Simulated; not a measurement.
The following input was run with an electronic-structure code.

```yaml
crystal:
  lattice:
    - [13.1, 0.0, 0.0]
    - [0.0, 13.7, 0.0]
    - [0.0, 0.0, 4.1496302542]
  atoms:
    - { symbol: Si, position: [0.3416171659, 0.5535443739, 0.0] }
    - { symbol: Si, position: [0.6583828341, 0.5535443739, 0.0] }
    - { symbol: Si, position: [0.5, 0.5535443739, 0.5] }
    - { symbol: Si, position: [0.5, 0.3393668782, 0.5] }
    - { symbol: Os, position: [0.5, 0.6606331218, 0.0] }
    - { symbol: Os, position: [0.5, 0.4464556261, 0.0] }
    - { symbol: Os, position: [0.3416171659, 0.4464556261, 0.5] }
    - { symbol: Os, position: [0.6583828341, 0.4464556261, 0.5] }
basis:
  ecutwfc: 420
kpoints:
  mp_grid: { grid: [1, 1, 8] }
hamiltonian:
  xc: pbesol
scf:
  occupations: { method: gaussian, width: 0.05 }
output:
  forces: true
  stress: true
  eigenvalues: true
  populations: true
  write_density: true
  write_potential: true
  elf: true
  volumetric_format: npy
relax:
  adjacent_minimum: "off"
  f_tol: 0.02
  max_steps: 45
  cell: { fix: [a, b, alpha, beta, gamma], stress_tol: 0.03 }
```

Command:
```bash
dft run input.yaml --threads 4 --pin off --max-ram 9216MiB --backend cpu --events-out ev --progress --plain --runs-dir out
```

Computed with DFT PBEsol, scalar-relativistic, plane waves, PAW.

Abridged output (iterations and final results):

```
SCF iter   1: F=—  HF=-47478.545437 eV  |F-HF|=—  |Δ(HF+E_count)|=         —  Δρ=6.23e-3  dr2=1.04e0  ethr=1.77e-3  ⟨swp⟩=9.2  Hψ=1126  notcnv=0
SCF iter   2: F=—  HF=-47478.569746 eV  |F-HF|=—  |Δ(HF+E_count)|=   2.43e-2  Δρ=7.41e-3  dr2=1.16e0  ethr=1.30e-3  ⟨swp⟩=2.6  Hψ=402  notcnv=0  defer=7
SCF iter   3: F=—  HF=-47478.484843 eV  |F-HF|=—  |Δ(HF+E_count)|=   8.49e-2  Δρ=1.59e-3  dr2=2.16e-2  ethr=1.30e-3  ⟨swp⟩=2.0  Hψ=258  notcnv=0  defer=7
SCF iter   4: F=—  HF=-47478.487050 eV  |F-HF|=—  |Δ(HF+E_count)|=   2.21e-3  Δρ=8.09e-4  dr2=1.70e-2  ethr=2.70e-5  ⟨swp⟩=3.0  Hψ=563  notcnv=0  defer=7
SCF iter   5: F=—  HF=-47478.485515 eV  |F-HF|=—  |Δ(HF+E_count)|=   1.53e-3  Δρ=3.69e-4  dr2=2.61e-3  ethr=2.12e-5  ⟨swp⟩=2.0  Hψ=299  notcnv=0  defer=7
SCF iter   6: F=—  HF=-47478.485594 eV  |F-HF|=—  |Δ(HF+E_count)|=   7.91e-5  Δρ=2.25e-4  dr2=9.13e-4  ethr=3.26e-6  ⟨swp⟩=2.0  Hψ=273  notcnv=0  defer=7
SCF iter   7: F=—  HF=-47478.485570 eV  |F-HF|=—  |Δ(HF+E_count)|=   2.38e-5  Δρ=1.28e-4  dr2=2.89e-4  ethr=1.14e-6  ⟨swp⟩=2.2  Hψ=295  notcnv=0  defer=7
SCF iter   8: F=—  HF=-47478.485565 eV  |F-HF|=—  |Δ(HF+E_count)|=   5.70e-6  Δρ=7.63e-5  dr2=9.61e-5  ethr=3.62e-7  ⟨swp⟩=1.0  Hψ=233  notcnv=0  defer=7
SCF iter   9: F=—  HF=-47478.485623 eV  |F-HF|=—  |Δ(HF+E_count)|=   5.83e-5  Δρ=3.69e-5  dr2=2.47e-5  ethr=1.20e-7  ⟨swp⟩=1.8  Hψ=264  notcnv=0  defer=7
SCF iter  10: F=—  HF=-47478.485624 eV  |F-HF|=—  |Δ(HF+E_count)|=   1.12e-6  Δρ=1.58e-5  dr2=3.16e-6  ethr=3.09e-8  ⟨swp⟩=2.2  Hψ=321  notcnv=0  defer=7
SCF iter  11: F=—  HF=-47478.485625 eV  |F-HF|=—  |Δ(HF+E_count)|=   8.63e-7  Δρ=1.10e-5  dr2=2.57e-6  ethr=3.96e-9  ⟨swp⟩=2.0  Hψ=340  notcnv=0  defer=7
SCF iter  12: F=—  HF=-47478.485625 eV  |F-HF|=—  |Δ(HF+E_count)|=   4.22e-8  Δρ=3.50e-6  dr2=1.55e-7  ethr=3.21e-9  ⟨swp⟩=2.0  Hψ=283  notcnv=0  defer=7
SCF iter  13: F=-47478.485625 eV  HF=-47478.485625 eV  |F-HF|=8.51e-10  |Δ(HF+E_count)|=   1.11e-7  Δρ=1.20e-6  dr2=2.31e-8  ethr=1.25e-10  ⟨swp⟩=20.6  Hψ=1926  notcnv=0
SCF 1 converged in 13 iterations: F = -47478.485625 eV  dr2 = 2.31e-8
relax step   1: F+E_penalty+E_count = -47478.48562491 eV  Δ(F+E_penalty+E_count) = +0.000e0 eV  max|allowed force component| = 3.655e0 eV/Å  Δτ_max = 0.0000 Å  P = -4.362 GPa  Ω = 744.734 Å³  fix = [a, b, alpha, beta, gamma]  reactions: a -4.314, b -3.623 GPa (13 SCF iters, dr2 threshold 1.00e-7 eV, accepted)
Crystal: 8 atoms, lattice volume = 730.900 Å³
Basis set: ecut = 420 eV, 14291 PW (Γ), exchange–correlation on 180×192×60 points (8 copies of the dense FFT grid, shifted against one another)
Initial density: handed on by an earlier stage of this run
Initial wavefunctions: those handed on with the density
SCF iter   1: F=—  HF=-47480.945135 eV  |F-HF|=—  |Δ(HF+E_count)|=         —  Δρ=1.17e-2  dr2=1.94e0  ethr=2.37e-3  ⟨swp⟩=1.0  Hψ=1466  notcnv=0
SCF iter   2: F=—  HF=-47481.006144 eV  |F-HF|=—  |Δ(HF+E_count)|=   6.10e-2  Δρ=1.03e-2  dr2=1.98e0  ethr=2.37e-3  ⟨swp⟩=3.2  Hψ=546  notcnv=0  defer=1
SCF iter   3: F=—  HF=-47480.601419 eV  |F-HF|=—  |Δ(HF+E_count)|=   4.05e-1  Δρ=2.54e-3  dr2=1.07e-1  ethr=2.37e-3  ⟨swp⟩=2.2  Hψ=416  notcnv=0  defer=7
SCF iter   4: F=—  HF=-47480.595486 eV  |F-HF|=—  |Δ(HF+E_count)|=   5.93e-3  Δρ=1.69e-3  dr2=5.24e-2  ethr=1.33e-4  ⟨swp⟩=2.2  Hψ=378  notcnv=0  defer=7
SCF iter   5: F=—  HF=-47480.591916 eV  |F-HF|=—  |Δ(HF+E_count)|=   3.57e-3  Δρ=1.03e-3  dr2=1.87e-2  ethr=6.55e-5  ⟨swp⟩=1.2  Hψ=249  notcnv=0  defer=7
SCF iter   6: F=—  HF=-47480.591177 eV  |F-HF|=—  |Δ(HF+E_count)|=   7.39e-4  Δρ=2.77e-4  dr2=1.52e-3  ethr=2.34e-5  ⟨swp⟩=2.0  Hψ=332  notcnv=0  defer=7
SCF iter   7: F=—  HF=-47480.591201 eV  |F-HF|=—  |Δ(HF+E_count)|=   2.39e-5  Δρ=1.71e-4  dr2=5.68e-4  ethr=1.90e-6  ⟨swp⟩=2.0  Hψ=356  notcnv=0  defer=7
SCF iter   8: F=—  HF=-47480.591278 eV  |F-HF|=—  |Δ(HF+E_count)|=   7.76e-5  Δρ=7.81e-5  dr2=1.25e-4  ethr=7.11e-7  ⟨swp⟩=2.4  Hψ=366  notcnv=0  defer=7
SCF iter   9: F=—  HF=-47480.591275 eV  |F-HF|=—  |Δ(HF+E_count)|=   3.27e-6  Δρ=2.67e-5  dr2=1.54e-5  ethr=1.57e-7  ⟨swp⟩=2.0  Hψ=324  notcnv=0  defer=7
SCF iter  10: F=—  HF=-47480.591277 eV  |F-HF|=—  |Δ(HF+E_count)|=   1.78e-6  Δρ=1.33e-5  dr2=3.45e-6  ethr=1.92e-8  ⟨swp⟩=2.0  Hψ=353  notcnv=0  defer=7
SCF iter  11: F=-47480.591277 eV  HF=-47480.591277 eV  |F-HF|=1.21e-7  |Δ(HF+E_count)|=   4.13e-7  Δρ=6.16e-6  dr2=6.30e-7  ethr=1.00e-9  ⟨swp⟩=22.2  Hψ=2262  notcnv=0
SCF 2 converged in 11 iterations: F = -47480.591277 eV  dr2 = 6.30e-7
relax step   2: F+E_penalty+E_count = -47480.59127705 eV  Δ(F+E_penalty+E_count) = -2.106e0 eV  max|allowed force component| = 1.120e0 eV/Å  Δτ_max = 0.1980 Å  P = -0.923 GPa  Ω = 730.900 Å³  energy of the carried Pulay correction = +5.545e-4 eV  fix = [a, b, alpha, beta, gamma]  reactions: a -0.848, b -0.115 GPa (11 SCF iters, dr2 threshold 8.00e-7 eV, accepted)
Crystal: 8 atoms, lattice volume = 710.775 Å³
Basis set: ecut = 420 eV, 13991 PW (Γ), exchange–correlation on 180×192×60 points (8 copies of the dense FFT grid, shifted against one another)
SCF iter   1: F=—  HF=-47480.992904 eV  |F-HF|=—  |Δ(HF+E_count)|=         —  Δρ=9.23e-3  dr2=1.44e0  ethr=1.79e-3  ⟨swp⟩=1.0  Hψ=1420  notcnv=0
SCF iter   2: F=—  HF=-47480.894719 eV  |F-HF|=—  |Δ(HF+E_count)|=   9.82e-2  Δρ=5.16e-3  dr2=4.05e-1  ethr=1.79e-3  ⟨swp⟩=2.6  Hψ=394  notcnv=0
SCF iter   3: F=—  HF=-47480.846382 eV  |F-HF|=—  |Δ(HF+E_count)|=   4.83e-2  Δρ=2.17e-3  dr2=1.05e-1  ethr=5.07e-4  ⟨swp⟩=3.0  Hψ=428  notcnv=0  defer=4
SCF iter   4: F=—  HF=-47480.837592 eV  |F-HF|=—  |Δ(HF+E_count)|=   8.79e-3  Δρ=8.61e-4  dr2=1.26e-2  ethr=1.31e-4  ⟨swp⟩=2.0  Hψ=356  notcnv=0  defer=6
SCF iter   5: F=—  HF=-47480.836971 eV  |F-HF|=—  |Δ(HF+E_count)|=   6.20e-4  Δρ=4.12e-4  dr2=3.45e-3  ethr=1.57e-5  ⟨swp⟩=1.6  Hψ=284  notcnv=0  defer=6
SCF iter   6: F=—  HF=-47480.836702 eV  |F-HF|=—  |Δ(HF+E_count)|=   2.70e-4  Δρ=2.80e-4  dr2=1.33e-3  ethr=4.32e-6  ⟨swp⟩=1.8  Hψ=290  notcnv=0  defer=6
SCF iter   7: F=—  HF=-47480.836609 eV  |F-HF|=—  |Δ(HF+E_count)|=   9.26e-5  Δρ=1.67e-4  dr2=5.23e-4  ethr=1.67e-6  ⟨swp⟩=1.6  Hψ=284  notcnv=0  defer=6
SCF iter   8: F=—  HF=-47480.836705 eV  |F-HF|=—  |Δ(HF+E_count)|=   9.57e-5  Δρ=1.09e-4  dr2=2.57e-4  ethr=6.54e-7  ⟨swp⟩=2.0  Hψ=305  notcnv=0  defer=6
SCF iter   9: F=—  HF=-47480.836700 eV  |F-HF|=—  |Δ(HF+E_count)|=   4.67e-6  Δρ=5.08e-5  dr2=7.18e-5  ethr=3.21e-7  ⟨swp⟩=1.2  Hψ=234  notcnv=0  defer=6
SCF iter  10: F=—  HF=-47480.836701 eV  |F-HF|=—  |Δ(HF+E_count)|=   1.61e-6  Δρ=1.67e-5  dr2=1.09e-5  ethr=8.98e-8  ⟨swp⟩=2.2  Hψ=316  notcnv=0  defer=6
SCF iter  11: F=—  HF=-47480.836701 eV  |F-HF|=—  |Δ(HF+E_count)|=   2.21e-7  Δρ=1.30e-5  dr2=5.06e-6  ethr=1.36e-8  ⟨swp⟩=2.0  Hψ=312  notcnv=0  defer=6
SCF iter  12: F=-47480.836701 eV  HF=-47480.836701 eV  |F-HF|=4.58e-7  |Δ(HF+E_count)|=   9.90e-8  Δρ=6.64e-6  dr2=7.24e-7  ethr=1.00e-9  ⟨swp⟩=19.6  Hψ=2273  notcnv=0
SCF 3 converged in 12 iterations: F = -47480.836701 eV  dr2 = 7.24e-7
   ...
Crystal: 8 atoms, lattice volume = 705.028 Å³
Basis set: ecut = 420 eV, 13851 PW (Γ), exchange–correlation on 180×192×60 points (8 copies of the dense FFT grid, shifted against one another)
SCF iter   1: F=—  HF=-47480.963968 eV  |F-HF|=—  |Δ(HF+E_count)|=         —  Δρ=4.09e-3  dr2=2.85e-1  ethr=3.53e-4  ⟨swp⟩=1.0  Hψ=1088  notcnv=0
SCF iter   2: F=—  HF=-47480.951084 eV  |F-HF|=—  |Δ(HF+E_count)|=   1.29e-2  Δρ=2.99e-3  dr2=1.24e-1  ethr=3.53e-4  ⟨swp⟩=2.4  Hψ=370  notcnv=0
SCF iter   3: F=—  HF=-47480.944026 eV  |F-HF|=—  |Δ(HF+E_count)|=   7.06e-3  Δρ=1.25e-3  dr2=4.02e-2  ethr=1.55e-4  ⟨swp⟩=2.2  Hψ=402  notcnv=0  defer=1
SCF iter   4: F=—  HF=-47480.941984 eV  |F-HF|=—  |Δ(HF+E_count)|=   2.04e-3  Δρ=5.42e-4  dr2=8.01e-3  ethr=5.02e-5  ⟨swp⟩=2.0  Hψ=289  notcnv=0  defer=1
SCF iter   5: F=—  HF=-47480.941612 eV  |F-HF|=—  |Δ(HF+E_count)|=   3.71e-4  Δρ=2.26e-4  dr2=1.55e-3  ethr=1.00e-5  ⟨swp⟩=1.8  Hψ=296  notcnv=0  defer=1
SCF iter   6: F=—  HF=-47480.941577 eV  |F-HF|=—  |Δ(HF+E_count)|=   3.50e-5  Δρ=7.29e-5  dr2=9.09e-5  ethr=1.94e-6  ⟨swp⟩=2.2  Hψ=283  notcnv=0  defer=1
SCF iter   7: F=—  HF=-47480.941673 eV  |F-HF|=—  |Δ(HF+E_count)|=   9.55e-5  Δρ=3.16e-5  dr2=1.32e-5  ethr=1.14e-7  ⟨swp⟩=2.0  Hψ=296  notcnv=0  defer=1
SCF iter   8: F=—  HF=-47480.941676 eV  |F-HF|=—  |Δ(HF+E_count)|=   3.23e-6  Δρ=1.14e-5  dr2=1.80e-6  ethr=1.65e-8  ⟨swp⟩=2.0  Hψ=350  notcnv=0  defer=1
SCF iter   9: F=-47480.941676 eV  HF=-47480.941676 eV  |F-HF|=1.33e-7  |Δ(HF+E_count)|=   3.29e-7  Δρ=4.41e-6  dr2=2.48e-7  ethr=1.00e-9  ⟨swp⟩=17.8  Hψ=2239  notcnv=0
SCF 5 converged in 9 iterations: F = -47480.941676 eV  dr2 = 2.48e-7
relax step   5: F+E_penalty+E_count = -47480.94167614 eV  Δ(F+E_penalty+E_count) = -1.294e-2 eV  max|allowed force component| = 1.771e-1 eV/Å  Δτ_max = 0.0531 Å  P = -0.017 GPa  Ω = 705.028 Å³  energy of the carried Pulay correction = +1.620e-3 eV  fix = [a, b, alpha, beta, gamma]  reactions: a +0.043, b +0.004 GPa (9 SCF iters, dr2 threshold 8.00e-7 eV, accepted)
Crystal: 8 atoms, lattice volume = 701.602 Å³
Basis set: ecut = 420 eV, 13763 PW (Γ), exchange–correlation on 180×192×60 points (8 copies of the dense FFT grid, shifted against one another)
SCF iter   1: F=—  HF=-47480.950952 eV  |F-HF|=—  |Δ(HF+E_count)|=         —  Δρ=1.36e-3  dr2=2.40e-2  ethr=2.98e-5  ⟨swp⟩=2.4  Hψ=1191  notcnv=0
SCF iter   2: F=—  HF=-47480.948909 eV  |F-HF|=—  |Δ(HF+E_count)|=   2.04e-3  Δρ=7.19e-4  dr2=5.82e-3  ethr=2.98e-5  ⟨swp⟩=2.0  Hψ=371  notcnv=0
SCF iter   3: F=—  HF=-47480.948686 eV  |F-HF|=—  |Δ(HF+E_count)|=   2.24e-4  Δρ=4.44e-4  dr2=4.38e-3  ethr=7.28e-6  ⟨swp⟩=2.0  Hψ=378  notcnv=0
SCF iter   4: F=—  HF=-47480.948406 eV  |F-HF|=—  |Δ(HF+E_count)|=   2.80e-4  Δρ=2.17e-4  dr2=9.34e-4  ethr=5.47e-6  ⟨swp⟩=1.4  Hψ=242  notcnv=0
SCF iter   5: F=—  HF=-47480.948295 eV  |F-HF|=—  |Δ(HF+E_count)|=   1.11e-4  Δρ=6.75e-5  dr2=1.16e-4  ethr=1.17e-6  ⟨swp⟩=2.0  Hψ=348  notcnv=0
SCF iter   6: F=—  HF=-47480.948409 eV  |F-HF|=—  |Δ(HF+E_count)|=   1.14e-4  Δρ=1.30e-5  dr2=3.24e-6  ethr=1.45e-7  ⟨swp⟩=2.2  Hψ=309  notcnv=0
SCF iter   7: F=—  HF=-47480.948410 eV  |F-HF|=—  |Δ(HF+E_count)|=   1.21e-6  Δρ=6.29e-6  dr2=8.80e-7  ethr=1.00e-9  ⟨swp⟩=17.6  Hψ=2327  notcnv=0
SCF iter   8: F=-47480.948410 eV  HF=-47480.948410 eV  |F-HF|=4.04e-8  |Δ(HF+E_count)|=   4.55e-8  Δρ=2.97e-6  dr2=1.63e-7  ethr=1.00e-9  ⟨swp⟩=13.2  Hψ=2078  notcnv=0
SCF 6 converged in 8 iterations: F = -47480.948410 eV  dr2 = 1.63e-7
relax step   6: F+E_penalty+E_count = -47480.94841036 eV  Δ(F+E_penalty+E_count) = -6.734e-3 eV  max|allowed force component| = 4.577e-2 eV/Å  Δτ_max = 0.0195 Å  P = +0.012 GPa  Ω = 701.602 Å³  energy of the carried Pulay correction = +1.764e-3 eV  fix = [a, b, alpha, beta, gamma]  reactions: a -0.006, b +0.016 GPa (8 SCF iters, dr2 threshold 8.00e-7 eV, accepted)
Crystal: 8 atoms, lattice volume = 701.632 Å³
SCF iter   1: F=—  HF=-47480.948827 eV  |F-HF|=—  |Δ(HF+E_count)|=         —  Δρ=2.96e-4  dr2=1.44e-3  ethr=1.79e-6  ⟨swp⟩=2.4  Hψ=1007  notcnv=0
SCF iter   2: F=—  HF=-47480.948729 eV  |F-HF|=—  |Δ(HF+E_count)|=   9.85e-5  Δρ=2.02e-4  dr2=6.26e-4  ethr=1.79e-6  ⟨swp⟩=2.0  Hψ=351  notcnv=0
SCF iter   3: F=—  HF=-47480.948692 eV  |F-HF|=—  |Δ(HF+E_count)|=   3.73e-5  Δρ=9.95e-5  dr2=2.54e-4  ethr=7.82e-7  ⟨swp⟩=2.0  Hψ=340  notcnv=0
SCF iter   4: F=—  HF=-47480.948687 eV  |F-HF|=—  |Δ(HF+E_count)|=   4.92e-6  Δρ=4.25e-5  dr2=4.59e-5  ethr=3.18e-7  ⟨swp⟩=1.4  Hψ=242  notcnv=0
SCF iter   5: F=—  HF=-47480.948782 eV  |F-HF|=—  |Δ(HF+E_count)|=   9.49e-5  Δρ=1.77e-5  dr2=7.23e-6  ethr=5.73e-8  ⟨swp⟩=2.0  Hψ=357  notcnv=0
SCF iter   6: F=—  HF=-47480.948782 eV  |F-HF|=—  |Δ(HF+E_count)|=   1.34e-7  Δρ=4.59e-6  dr2=2.42e-7  ethr=9.04e-9  ⟨swp⟩=2.0  Hψ=270  notcnv=0
SCF iter   7: F=-47480.948782 eV  HF=-47480.948782 eV  |F-HF|=1.31e-8  |Δ(HF+E_count)|=   1.55e-7  Δρ=1.78e-6  dr2=4.26e-8  ethr=1.64e-10  ⟨swp⟩=14.8  Hψ=2103  notcnv=0
SCF 7 converged in 7 iterations: F = -47480.948782 eV  dr2 = 4.26e-8
relax step   7: F+E_penalty+E_count = -47480.94878192 eV  Δ(F+E_penalty+E_count) = -3.716e-4 eV  max|allowed force component| = 5.411e-3 eV/Å  Δτ_max = 0.0047 Å  P = -0.001 GPa  Ω = 701.632 Å³  energy of the carried Pulay correction = +1.762e-3 eV  fix = [a, b, alpha, beta, gamma]  reactions: a -0.005, b +0.004 GPa (7 SCF iters, dr2 threshold 1.31e-7 eV, accepted)
Basis set: ecut = 420 eV, 13763 PW (Γ), exchange–correlation on 180×192×54 points (8 copies of the dense FFT grid, shifted against one another)
Initial wavefunctions: pseudopotential atomic-orbital guess (no wavefunctions were taken with the density)
SCF iter   1: F=—  HF=-47480.946646 eV  |F-HF|=—  |Δ(HF+E_count)|=         —  Δρ=6.02e-5  dr2=3.63e-6  ethr=1.21e-6  ⟨swp⟩=4.2  Hψ=1943  notcnv=0
SCF iter   2: F=—  HF=-47480.946759 eV  |F-HF|=—  |Δ(HF+E_count)|=   1.14e-4  Δρ=1.09e-5  dr2=7.48e-7  ethr=4.54e-9  ⟨swp⟩=2.6  Hψ=480  notcnv=0
SCF iter   3: F=—  HF=-47480.946759 eV  |F-HF|=—  |Δ(HF+E_count)|=   1.22e-7  Δρ=5.72e-6  dr2=4.94e-7  ethr=9.34e-10  ⟨swp⟩=2.8  Hψ=508  notcnv=0
SCF iter   4: F=—  HF=-47480.946759 eV  |F-HF|=—  |Δ(HF+E_count)|=   6.75e-8  Δρ=2.25e-6  dr2=3.80e-8  ethr=6.17e-10  ⟨swp⟩=2.2  Hψ=359  notcnv=0
SCF iter   5: F=—  HF=-47480.946759 eV  |F-HF|=—  |Δ(HF+E_count)|=   5.68e-9  Δρ=4.58e-7  dr2=3.15e-9  ethr=4.75e-11  ⟨swp⟩=2.6  Hψ=504  notcnv=0
SCF iter   6: F=—  HF=-47480.946759 eV  |F-HF|=—  |Δ(HF+E_count)|=  2.98e-10  Δρ=1.58e-7  dr2=3.48e-10  ethr=3.94e-12  ⟨swp⟩=2.2  Hψ=360  notcnv=0
SCF iter   7: F=—  HF=-47480.946759 eV  |F-HF|=—  |Δ(HF+E_count)|=  3.64e-11  Δρ=7.05e-8  dr2=9.27e-11  ethr=1.00e-12  ⟨swp⟩=2.2  Hψ=381  notcnv=0
SCF iter   8: F=-47480.946759 eV  HF=-47480.946759 eV  |F-HF|=4.37e-11  |Δ(HF+E_count)|=  1.46e-11  Δρ=3.57e-8  dr2=2.47e-11  ethr=1.00e-12  ⟨swp⟩=11.0  Hψ=1395  notcnv=0
SCF 8 converged in 8 iterations: F = -47480.946759 eV  dr2 = 2.47e-11
WARN: The output density's exchange-correlation potential varies sharply where the density is thin. Do not read a vacuum level from v_tot or v_xc, or from such a field of the output density. On a cell that repeats whose density bears no net charge and no dipole along the vacuum's axis use v_es (v_loc + v_h of the components); under efield.dipole_correction with no amplitude use v_es + v_field, which holds any external_charges[].barrier, or the levels of the report's work_function block, which leave it out; under a non-zero efield.amplitude the vacuum is tilted and has no level; on a cell that repeats and bears such a dipole with no correction it is tilted too, and efield.dipole_correction wi ...
SCF converged after 8 iterations
Free energy (F): -47480.946759 eV
Harris-Foulkes:  -47480.946759 eV  (|F-HF|=4.37e-11)
Internal energy: -47480.938485 eV  (E = F + TS)
E sigma→0 (E₀):  -47480.942622 eV
Entropy (-TS):   -0.008274 eV (-1.034 meV/atom)
Fermi energy:    -0.815895 eV
--- Per-component energies (eV) ---
  E_band       = -1999.702652
  E_kinetic    = 2433.250830
  E_local      = -33651.221292  (includes V_loc(G=0)·N_el)
  E_nonlocal   = 112.251505
  E_hartree    = 15643.686453
  E_xc         = -1277.293324
  E_vxc        = -1318.567089  (∫ρ·V_xc dr)
  E_paw        = -37518.116308  (= ΣΔE_a)
  E_vpaw       = -862.789679  (= ΣTr[D̂ρ^β])
  E_aug_tail   = -0.000254  (compensation charges beyond the density's cutoff)
  E_ewald      = 6775.385931
  E_core_change = 1.117975  (= ΣΔE_core)
  E_smearing   = -0.008274  (= −TS)
--- Forces (eV/Å), atoms counted from 1 ---
  atom   1  Si     0.00389371     0.00474163     0.00000000
  atom   2  Si    -0.00389371     0.00474163     0.00000000
  atom   3  Si     0.00000000    -0.00460339     0.00000000
  atom   4  Si     0.00000000    -0.00218142     0.00000000
  atom   5  Os     0.00000000     0.00557424     0.00000000
  atom   6  Os     0.00000000     0.00246016     0.00000000
  atom   7  Os     0.00301462    -0.00536454     0.00000000
  atom   8  Os    -0.00301462    -0.00536454     0.00000000
--- Stress (GPa, compression-positive) ---
       -0.003988       0.000000       0.000000
        0.000000       0.004729       0.000000
        0.000000       0.000000       0.000006
  P = ⅓ Tr σ = 0.0002 GPa (0.002 kbar)
--- Band table (eV; the first three rows and the last of 5) ---
  k-point 0: bands = ["-86.4032", "-86.1052", "-86.1034", "-86.0007", "-46.1952", "-45.9896", "-45.7960", "-45.6929", "-45.6741", "-45.6653", "-45.6192", "-45.6022", "-45.4765", "-45.4622", "-45.4615", "-45.4477", "-12.4846", "-9.8720", "-9.7085", "-7.8807", "-6.4521", "-5.9245", "-5.2601", "-5.0937", "-5.0781", "-4.8447", "-4.7573", "-4.0487", "-3.7022", "-3.0658", "-3.0428", "-2.8211", "-2.4511", "-2.3850", "-2.3644", "-2.0497", "-1.8618", "-1.4449", "-1.3256", "-0.7783", "-0.3825", "0.2283", "0.2778", "0.6716", "1.3459", "1.5653", "1.7409", "2.4511"]
  k-point 1: bands = ["-86.4029", "-86.1052", "-86.1037", "-86.0007", "-46.2012", "-45.9964", "-45.7943", "-45.6906", "-45.6821", "-45.6639", "-45.6063", "-45.6041", "-45.4743", "-45.4633", "-45.4628", "-45.4478", "-12.3282", "-9.7635", "-9.5856", "-7.9846", "-6.6131", "-5.8124", "-5.5167", "-5.0266", "-4.9086", "-4.7301", "-4.4799", "-4.1754", "-3.8979", "-3.0323", "-2.9103", "-2.8418", "-2.6267", "-2.4847", "-2.2808", "-1.9901", "-1.8492", "-1.3855", "-1.1954", "-0.6982", "-0.4974", "-0.1935", "0.5191", "0.6607", "0.9222", "1.5574", "1.8062", "2.6726"]
  k-point 2: bands = ["-86.4022", "-86.1051", "-86.1043", "-86.0006", "-46.2151", "-46.0125", "-45.7905", "-45.6919", "-45.6864", "-45.6601", "-45.6154", "-45.5764", "-45.4700", "-45.4670", "-45.4651", "-45.4479", "-11.8772", "-9.4656", "-9.2611", "-8.5418", "-6.3046", "-5.9784", "-5.9022", "-5.0461", "-4.8343", "-4.2260", "-4.1220", "-4.0148", "-3.8355", "-3.1555", "-3.1141", "-2.7704", "-2.6785", "-2.6063", "-2.2617", "-2.1069", "-1.6790", "-1.2428", "-1.0417", "-0.8540", "-0.5547", "-0.5090", "-0.0157", "0.4760", "0.6080", "1.2562", "1.8054", "2.0009"]
  k-point 4: bands = ["-86.4012", "-86.1052", "-86.1051", "-86.0006", "-46.2335", "-46.0347", "-45.7858", "-45.6975", "-45.6828", "-45.6552", "-45.6261", "-45.5414", "-45.4772", "-45.4723", "-45.4600", "-45.4479", "-10.3789", "-10.2717", "-8.8722", "-8.7083", "-6.8024", "-6.1610", "-5.0898", "-4.9024", "-4.8918", "-3.9803", "-3.8373", "-3.5106", "-3.3041", "-3.1046", "-2.9933", "-2.9265", "-2.4571", "-2.3864", "-2.1655", "-2.1047", "-2.0347", "-1.9932", "-1.3922", "-1.3665", "-1.3094", "-0.7788", "-0.4220", "-0.1518", "0.7096", "0.7188", "1.3324", "1.5049"]
--- Relaxed structure (7 steps of the walk, 7 accepted, 1 SCFs on fresh bases) ---
  F+E_penalty+E_count = -47480.94675923 eV   max|allowed force component| = 5.574e-3 eV/Å   (the final SCF, on the basis selected at the relaxed cell)
  cell:  # Å, volume = 701.6320 Å³
    - [13.1, 0.0, 0.0]
    - [0.0, 13.7, 0.0]
    - [0.0, 0.0, 3.90946652]
  atoms:
    - { symbol: Si, position: [0.36201615, 0.55028995, 0.0] }
    - { symbol: Si, position: [0.63798384, 0.55028995, 0.0] }
    - { symbol: Si, position: [0.5, 0.56538650, 0.5] }
    - { symbol: Si, position: [0.5, 0.33720275, 0.5] }
    - { symbol: Os, position: [0.5, 0.66000334, 0.0] }
    - { symbol: Os, position: [0.5, 0.42915106, 0.0] }
    - { symbol: Os, position: [0.35860349, 0.45383821, 0.5] }
    - { symbol: Os, position: [0.64139650, 0.45383821, 0.5] }
--- Löwdin populations: 8 sites ---
  site symbol q [e]
     0     Si      3.9491
     1     Si      3.9491
     2     Si      3.6824
     3     Si      3.9969
     4     Os     16.0371
     5     Os     15.7519
     6     Os     15.8909
     7     Os     15.8909
  spilling = 0.010647 (of n_electrons = 80.000000)
```

The relaxation met its thresholds.

It took 49 s on 4 threads of Arm Neoverse V2, with other jobs on the host, peak memory 1.1 GiB.

Spin–orbit coupling is left out, which can shift energies with elements as heavy as these.